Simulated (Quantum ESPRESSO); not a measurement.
GaN:

```
CELL_PARAMETERS angstrom
0.00000 2.13524 2.13524
2.13524 0.00000 2.13524
2.13524 2.13524 0.00000
ATOMIC_POSITIONS crystal
Ga 0.96838 0.00153 0.97881
N 0.50129 0.52545 0.51289
```

The cell comes from a database or a generator and needn't be the stable form of this composition.

The cell isn't the ideal one: atoms moved at random, drawn with an rms of 0.15 Å.

```yaml
Program: Quantum ESPRESSO 7.5
Task: Berry-phase polarisation
Functional: B86bPBE
Potentials_or_basis: SSSP 1.3 efficiency PBE
Cutoff: 952 eV
Density_cutoff: 7619 eV
k_mesh: 8 × 8 × 8
Occupations: fermi-dirac, width 0.05 eV
Spin: no spin polarisation
Mixing_beta: 0.5
Most_SCF_iterations: 120
SCF_threshold: 4e-10 Ry
k_points_per_string: 16 × 16 × 16
```

The first run showed a gap, so the response started from a second, tighter run with fixed occupations.

Problem. What formal polarisation does the Berry-phase calculation give along the three lattice vectors?

Solution. 0.947, -1.458, 0.937 C/m², each defined up to a quantum of 2.485, 2.485, 2.485 C/m², that is 0.381, -0.587, 0.377 of the quanta. A formal value alone isn't measurable: only its change along an insulating path is.

Berry phases in units of 2π:
```csv
direction,ionic,electronic,their sum is defined modulo
a1,0.095,0.286,1
a2,-0.353,-0.234,1
a3,0.289,0.088,1
```

Timing: the Quantum ESPRESSO run behind this (2 atoms in its input) needed 7.4 min of wall time on one thread of Arm Neoverse V1. The host was shared with other jobs, which can slow a run.
